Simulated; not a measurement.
Here is a calculation.

The input input.yaml:

```yaml
crystal:
  lattice: { a: 9.42592466, b: 9.42592466, c: 9.42592466, alpha: 26.425181803, beta: 26.425181803, gamma: 26.4251818023 }
  atoms:
    - { symbol: In, position: [0.8886, 0.8886, 0.8886] }
    - { symbol: In, position: [0.0, 0.0, 0.0] }
    - { symbol: Se, position: [0.1719, 0.1719, 0.1719] }
    - { symbol: Se, position: [0.3835, 0.3835, 0.3835] }
kpoints:
  mp_grid: { grid: [8, 8, 8] }
scf:
  occupations: { method: tetrahedron }
hamiltonian:
  xc: r2scan
  dispersion: d3bj
  pseudopotentials: { kind: all_electron, lapw: { basis_error: 0.001 } }
output:
  forces: true
  stress: true
  eigenvalues: true
```

Potentials or basis: all-electron LAPW, scalar-relativistic.

Run with:

```console
$ dft run input.yaml --threads 2 --pin off --max-ram 6144MiB --backend cpu --events-out ev --progress --plain --runs-dir out
```

Problem. What does it give for the pressure?

Solution. -6.9 GPa.

Problem. What does it give for the largest force?

Solution. 1.233 eV/Å.

Problem. What does it give for the band gap on the k mesh?

Solution. 0.31 eV, direct.

Stress tensor (GPa, compression positive):
```
-7.05 -0.04 -0.02
-0.04 -6.89 -0.01
-0.02 -0.01 -6.89
```

Caveat: spin-orbit coupling is left out, which moves the levels of the heavy elements; with tetrahedron occupations forces and stress needn't match the slope of the energy; the dispersion damping was fitted for another functional or another form of the correction. A k mesh can miss the band edges.

Run time: the r2SCAN+D3(BJ) single point behind this (4 atoms in its input) took 79 s (wall time) on 2 threads of Arm Neoverse V2, with a peak memory of 0.83 GiB. The host was shared, and the program was a development build.
